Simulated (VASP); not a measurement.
# GaAs (P1) in VASP: convergence with empty bands

Aim: find how far empty bands must go before the results for GaAs settle, at PBEsol. This setting moves, with any that are tied to it; all else stays.

Program: VASP 6.6.1. These are calculated values, not measurements. Logs are shortened: lines on timing, memory, paths and dates and some standing lists are left out, and cuts for length are marked.

### 1 The cell of the first run

The typed cell holds 2 atoms: a = 3.998 Å, b = 3.998 Å, c = 3.998 Å, α = 60.00°, β = 60.00°, γ = 60.00°.

The cell isn't the ideal one: atoms moved at random, drawn with an rms of 0.02 Å.

### 2 With empty bands 1

INCAR

```
PREC = Accurate ; ENCUT = 900
EDIFF = 1E-6 ; ISMEAR = 0
SIGMA = 0.02 ; LREAL = False
LASPH = True ; NELM = 100
ALGO = Normal ; ISIF = 2
LWAVE = False ; LCHARG = False
GGA = PS ; NBANDS = 10
```

KPOINTS

```
Automatic mesh
0
Gamma
  6 6 6
```

POSCAR

```
GaAs
1.0
    0.0000000000      2.8268500000      2.8268500000
    2.8268500000      0.0000000000      2.8268500000
    2.8268500000      2.8268500000      0.0000000000
As Ga
1 1
Direct
    0.7450170000      0.7508990000      0.7511000000
    0.0008110000     -0.0020210000     -0.0028530000
```

Potentials or basis: VASP PAW PBE potentials, release 64 (As, Ga_h).

Launch:

```console
> cat potpaw_PBE.64/As/POTCAR potpaw_PBE.64/Ga_h/POTCAR > POTCAR
> mpirun -np 1 vasp_std > vasp.out
```

OUTCAR:

```text
PREC = Accurate
   ENCUT = 900
   EDIFF = 1E-6
   ISMEAR = 0
   LREAL = False
   LASPH = True
   NELM = 100
   ISIF = 2
   GGA = PS

 Found    112 irreducible k-points:

 Following reciprocal coordinates:
            Coordinates               Weight
  0.000000  0.000000  0.000000      1.000000
  0.166667  0.000000  0.000000      2.000000
  0.000000  0.166667  0.000000      2.000000
  0.000000  0.000000  0.166667      2.000000
  0.166667  0.166667  0.166667      2.000000
  0.333333  0.000000  0.000000      2.000000
   k-points           NKPTS =    112   k-points in BZ     NKDIM =    112   number of bands    NBANDS=     10
   number of dos      NEDOS =    301   number of ions     NIONS =      2
   total plane-waves  NPLWV =  64000
   dimension x,y,z NGX =    40 NGY =   40 NGZ =   40
   dimension x,y,z NGXF=    80 NGYF=   80 NGZF=   80
   ions per type =               1   1
   NGX,Y,Z   is equivalent  to a cutoff of  16.63, 16.63, 16.63 a.u.
   NGXF,Y,Z  is equivalent  to a cutoff of  33.27, 33.27, 33.27 a.u.
 SYSTEM =  unknown system
   PREC   = accura    normal or accurate (medium, high low for compatibility)
   ISTART =      0    job   : 0-new  1-cont  2-samecut
   ICHARG =      2    charge: 1-file 2-atom 10-const
   ISPIN  =      1    spin polarized calculation?
   LNONCOLLINEAR =      F non collinear calculations
   LSORBIT =      F    spin-orbit coupling
   LASPH  =      T    aspherical Exc in radial PAW
   ENCUT  =  900.0 eV  66.15 Ry    8.13 a.u.   9.78  9.78  9.78*2*pi/ulx,y,z
   NELM   =    100;   NELMIN=  2; NELMDL= -5     # of ELM steps
   EDIFF  = 0.1E-05   stopping-criterion for ELM
   LREAL  =      F    real-space projection
   EDIFFG = 0.1E-04   stopping-criterion for IOM
   NSW    =      0    number of steps for IOM
   IBRION =     -1    ionic relax: 0-MD 1-quasi-New 2-CG
   NFREE  =      0    steps in history (QN), initial steepest desc. (CG)
   ISIF   =      2    stress and relaxation
   ISYM   =      2    0-nonsym 1-usesym 2-fastsym
   POTIM  = 0.5000    time-step for ionic-motion
   TEBEG  =    0.0;   TEEND  =   0.0 temperature during run
   PSTRESS=    0.0 pullay stress
   NELECT =      18.0000    total number of electrons
   NUPDOWN=      -1.0000    fix difference up-down
   EMIN   =  10.00;   EMAX   =-10.00  energy-range for DOS
   EFERMI =   0.00;   METHOD = LEGACY
   ISMEAR =     0;   SIGMA  =   0.02  broadening in eV -4-tet -1-fermi 0-gaus
   EFERMI_NEDOS =   21; number of points for ismear=-14 and -15
   IALGO  =     38    algorithm
   IMIX   =      4    mixing-type and parameters
     AMIX     =   0.40;   BMIX     =  1.00
     AMIX_MAG =   1.60;   BMIX_MAG =  1.00
  volume/ion in A,a.u.               =      22.59       152.44
  Fermi-wavevector in a.u.,A,eV,Ry     =   1.204628  2.276417 19.743799  1.451128
  Thomas-Fermi vector in A             =   2.340347
   LORBIT       =      0    0 simple, 1 ext, 2 COOP (PROOUT), +10 PAW based schemes
   GGA     = PS    functional components
   LHFCALC =     F    Hartree Fock is set to
   AEXX    =    0.0000 exact exchange contribution
   IVDW    =     0    specifies the selected vdW correction
   LEPSILON=     F    determine dielectric tensor
   LRPA    =     F    only Hartree local field effects (RPA)
 non-spin polarized calculation
 Gauss-broadening in eV      SIGMA  =   0.02
  energy-cutoff  :      900.00
  volume of cell :       45.18
 maximum number of plane-waves:      2790
   NGX = 19   NGY = 19   NGZ = 19

 number of electron      18.0000001 magnetization

 Free energy of the ion-electron system (eV)
  ---------------------------------------------------
  ext. energy  EPLUGINS =         0.00000000
  ---------------------------------------------------
  free energy    TOTEN  =        -9.05531954 eV

  energy without entropy =       -9.05531954  energy(sigma->0) =       -9.05531954

 E-fermi :   4.6144     XC(G=0):  -9.7219

 val. band max:        4.4974472162   @ k =   0.0000   0.0000   0.0000
 cond. band min:       4.8872343711   @ k =   0.0000   0.0000   0.0000
 fundamental gap:      0.3897871549
 Fermi energy:         4.6144202562

 k-point     1 :       0.0000    0.0000    0.0000
  band No.  band energies     occupation
      1     -10.3447      2.00000
      2     -10.3413      2.00000
      3     -10.3391      2.00000
      4     -10.2624      2.00000
      5     -10.2624      2.00000
      6      -8.3177      2.00000
      7       4.3653      2.00000
      8       4.4494      2.00000
      9       4.4974      2.00000
     10       4.8872      0.00000

 k-point     2 :       0.1667    0.0000    0.0000
  band No.  band energies     occupation
      1     -10.3674      2.00000
      2     -10.3349      2.00000
      3     -10.3330      2.00000
      4     -10.2627      2.00000
      5     -10.2626      2.00000
      6      -7.9937      2.00000
      7       1.6453      2.00000
      8       4.0492      2.00000
      9       4.1004      2.00000
     10       6.0421      0.00000

 k-point     3 :       0.0000    0.1667    0.0000
  band No.  band energies     occupation
      1     -10.3641      2.00000
      2     -10.3381      2.00000
      3     -10.3345      2.00000
      4     -10.2625      2.00000
      5     -10.2625      2.00000
      6      -7.9962      2.00000
      7       1.7214      2.00000
      8       3.9924      2.00000
      9       4.0896      2.00000
     10       5.9951      0.00000

 k-point     4 :       0.0000    0.0000    0.1667
  band No.  band energies     occupation
      1     -10.3637      2.00000
      2     -10.3382      2.00000
      3     -10.3350      2.00000
      4     -10.2625      2.00000
      5     -10.2624      2.00000
      6      -7.9965      2.00000
      7       1.7305      2.00000
      8       3.9934      2.00000
      9       4.0805      2.00000
     10       5.9894      0.00000

 k-point     5 :       0.1667    0.1667    0.1667
  band No.  band energies     occupation
      1     -10.3656      2.00000
      2     -10.3372      2.00000
      3     -10.3333      2.00000
      4     -10.2626      2.00000
      5     -10.2625      2.00000
      6      -7.9950      2.00000
      7       1.6863      2.00000
      8       4.0043      2.00000
      9       4.1089      2.00000
     10       6.0169      0.00000

 k-point     6 :       0.3333    0.0000    0.0000
  band No.  band energies     occupation
      1     -10.4070      2.00000
      2     -10.3244      2.00000
      3     -10.3230      2.00000
      4     -10.2610      2.00000
      5     -10.2608      2.00000
      6      -7.1526      2.00000
      7      -1.0393      2.00000
      8       3.4870      2.00000
      9       3.5404      2.00000
     10       5.6217      0.00000

 [... further k-points ...]
[... 5 lines left out ...]
  --------------------------------------------------------------------------------------
  -------------------------------------------------------------------------------------
  Total        0.1083645      0.1123634      0.1119426     -0.0620620      0.1433639     -0.0417032
  in kB        3.8429028      3.9847153      3.9697910     -2.2008890      5.0840771     -1.4789110
  external PRESSURE =       3.9324697 kB  Pullay stress =       0.0000000 kB

 VOLUME and BASIS-vectors are now :
 -----------------------------------------------------------------------------
  energy-cutoff  :      900.00
  volume of cell :       45.18
      direct lattice vectors                 reciprocal lattice vectors
     0.000000000  2.826850000  2.826850000    -0.176875321  0.176875321  0.176875321
     2.826850000  0.000000000  2.826850000     0.176875321 -0.176875321  0.176875321
     2.826850000  2.826850000  0.000000000     0.176875321  0.176875321 -0.176875321

 POSITION                                       TOTAL-FORCE (eV/Angst)
 -----------------------------------------------------------------------------------
      4.24593      4.22930      4.22873        -0.183415      0.052956      0.078822
      5.63992      2.82108      2.82343         0.183415     -0.052956     -0.078822
 -----------------------------------------------------------------------------------
    total drift:                                0.000719      0.000097      0.000035

  FREE ENERGIE OF THE ION-ELECTRON SYSTEM (eV)
  ---------------------------------------------------
  free  energy   TOTEN  =        -9.0553195450 eV

  energy  without entropy=       -9.0553195450  energy(sigma->0) =       -9.05531954
```

It took 59 s on 1 thread of AMD EPYC 9R14 (Zen 4), shared host; peak memory 0.32 GiB.

Results:

* Free energy: -9.0553 eV
* Pressure: 0.4 GPa
* Largest force: 0.207 eV/Å
* Band gap on the k mesh: 0.39 eV, direct

### 3 With empty bands 2

Edit INCAR of step 2 so:

```diff
@@ -6,2 +6,2 @@
 LWAVE = False ; LCHARG = False
-GGA = PS ; NBANDS = 10
+GGA = PS ; NBANDS = 11
```

KPOINTS is that of step 2.

POSCAR is that of step 2.

Potentials or basis: VASP PAW PBE potentials, release 64 (As, Ga_h).

Launch:

```console
> cat potpaw_PBE.64/As/POTCAR potpaw_PBE.64/Ga_h/POTCAR > POTCAR
> mpirun -np 1 vasp_std > vasp.out
```

It took 64 s on 1 thread of AMD EPYC 9R14 (Zen 4), shared host; peak memory 0.32 GiB.

What came out:

| Quantity | Value |
| --- | --- |
| Free energy | -9.0553 eV |
| Pressure | 0.4 GPa |
| Largest force | 0.207 eV/Å |
| Band gap on the k mesh | 0.39 eV, direct |

### 4 With empty bands 3

Edit INCAR of step 3 so:

```diff
@@ -6,2 +6,2 @@
 LWAVE = False ; LCHARG = False
-GGA = PS ; NBANDS = 11
+GGA = PS ; NBANDS = 12
```

KPOINTS is that of step 3.

POSCAR is that of step 3.

Launch:

```console
> cat potpaw_PBE.64/As/POTCAR potpaw_PBE.64/Ga_h/POTCAR > POTCAR
> mpirun -np 1 vasp_std > vasp.out
```

Wall time 71 s (1 thread of AMD EPYC 9R14 (Zen 4), shared host); peak memory 0.32 GiB.

Results:

```yaml
Free_energy: -9.0553 eV
Pressure: 0.4 GPa
Largest_force: 0.207 eV/Å
Band_gap_on_the_k_mesh: 0.39 eV, direct
```

### 5 With empty bands 4

Edit INCAR of step 4 so:

```diff
@@ -6,2 +6,2 @@
 LWAVE = False ; LCHARG = False
-GGA = PS ; NBANDS = 12
+GGA = PS ; NBANDS = 13
```

KPOINTS is that of step 4.

POSCAR is that of step 4.

Launch:

```console
> cat potpaw_PBE.64/As/POTCAR potpaw_PBE.64/Ga_h/POTCAR > POTCAR
> mpirun -np 1 vasp_std > vasp.out
```

It took 78 s on 1 thread of AMD EPYC 9R14 (Zen 4), shared host; peak memory 0.33 GiB.

What came out:

- Free energy: -9.0553 eV
- Pressure: 0.4 GPa
- Largest force: 0.207 eV/Å
- Band gap on the k mesh: 0.39 eV, direct

### 6 With empty bands 6

Edit INCAR of step 5 so:

```diff
@@ -6,2 +6,2 @@
 LWAVE = False ; LCHARG = False
-GGA = PS ; NBANDS = 13
+GGA = PS ; NBANDS = 15
```

KPOINTS is that of step 5.

POSCAR is that of step 5.

Potentials or basis: VASP PAW PBE potentials, release 64 (As, Ga_h).

Launch:

```console
> cat potpaw_PBE.64/As/POTCAR potpaw_PBE.64/Ga_h/POTCAR > POTCAR
> mpirun -np 1 vasp_std > vasp.out
```

Wall time 89 s (1 thread of AMD EPYC 9R14 (Zen 4), shared host); peak memory 0.34 GiB.

Results:

| Quantity | Value |
| --- | --- |
| Free energy | -9.0553 eV |
| Pressure | 0.4 GPa |
| Largest force | 0.207 eV/Å |
| Band gap on the k mesh | 0.39 eV, direct |

### 7 With empty bands 10

Edit INCAR of step 6 so:

```diff
@@ -6,2 +6,2 @@
 LWAVE = False ; LCHARG = False
-GGA = PS ; NBANDS = 15
+GGA = PS ; NBANDS = 19
```

KPOINTS is that of step 6.

POSCAR is that of step 6.

Launch:

```console
> cat potpaw_PBE.64/As/POTCAR potpaw_PBE.64/Ga_h/POTCAR > POTCAR
> mpirun -np 1 vasp_std > vasp.out
```

Wall time 1.9 min (1 thread of AMD EPYC 9R14 (Zen 4), shared host); peak memory 0.35 GiB.

What came out:

| Quantity | Value |
| --- | --- |
| Free energy | -9.0553 eV |
| Pressure | 0.4 GPa |
| Largest force | 0.207 eV/Å |
| Band gap on the k mesh | 0.39 eV, direct |

### 8 With empty bands 16

Edit INCAR of step 7 so:

```diff
@@ -6,2 +6,2 @@
 LWAVE = False ; LCHARG = False
-GGA = PS ; NBANDS = 19
+GGA = PS ; NBANDS = 25
```

KPOINTS is that of step 7.

POSCAR is that of step 7.

Launch:

```console
> cat potpaw_PBE.64/As/POTCAR potpaw_PBE.64/Ga_h/POTCAR > POTCAR
> mpirun -np 1 vasp_std > vasp.out
```

Run time: 2.5 min. Hardware: 1 thread of AMD EPYC 9R14 (Zen 4), shared host; peak memory 0.39 GiB.

The run converged. Its results:

- Free energy: -9.0553 eV
- Pressure: 0.4 GPa
- Largest force: 0.207 eV/Å
- Band gap on the k mesh: 0.39 eV, direct

### 9 Result

```csv
empty bands,"energy less the tightest run, at zero smearing (meV/atom)",SCF cycles,CPU time (s),peak memory (GiB)
1,0.00,12,59,0.32
2,0.00,12,64,0.32
3,0.00,12,71,0.32
4,0.00,12,78,0.33
6,0.00,12,89,0.34
10,0.00,12,110,0.35
16,0.00,12,150,0.39
```

Against the tightest run, the energy stays within 1 meV/atom from 1 on. The tightest run that finished is the yardstick and may itself not be fully converged.

Caveats: the PAW data sets were made with another functional, which shifts forces and pressure a little.
